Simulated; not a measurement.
**VPt3: computed properties**

Method: DFT PBE, scalar-relativistic, plane waves, PAW.

Settings: cutoff 420 eV, Γ-centred mesh 16×16×16 on the computed 4-atom cell, Gaussian smearing of 0.10 eV; collinear spin from starting moments 0.77 0 0 0 μB.

The structure is relaxed at this level of theory with its symmetry kept. Whether it is the stable form of this composition wasn't checked.

Symmetry: I4/mmm, No. 139, tetragonal system. Conventional cell: a = 3.886 Å, b = 3.886 Å, c = 7.929 Å, α = 90.00°, β = 90.00°, γ = 90.00°. V (site symmetry 4/mmm) is surrounded by 12 Pt at 2.75 to 2.78 Å. Pt (site symmetry 4/mmm) has 4 V at 2.75 Å and 8 Pt at 2.78 Å as nearest neighbours. Pt (site symmetry -4m2) has 8 Pt at 2.75 to 2.78 Å and 4 V at 2.78 Å as nearest neighbours.

| Item | Value |
| --- | --- |
| Volume per atom | 14.97 Å³ |
| Formation energy from the elements' standard states (uncorrected) | -0.456 eV/atom |
| Kohn–Sham band gap | none (metal) |
| Density of states at the Fermi level | 3.91 states/eV per cell |
| Löwdin character within 0.5 eV of the Fermi level | Pt 5d 48 %, V 3d 45 % |
| Bader charges (e) | V (1 in the cell) 1.35, Pt (1 in the cell) -0.46, Pt (2 in the cell) -0.45 |
| Total moment | 0.65 μB per cell |
| Site moments (μB; atoms counted from 1 over the whole cell) | V (atom 1) 0.70, Pt (atom 2) -0.04, Pt (atom 3) -0.04, Pt (atom 4) -0.04 |

Spin-orbit coupling is left out, which matters for the bands of heavy elements.

Only this magnetic start was tried.

Cost: 1 run of about 4.1 core-minutes, on Intel Xeon Platinum 8488C (Sapphire Rapids) (shared hosts).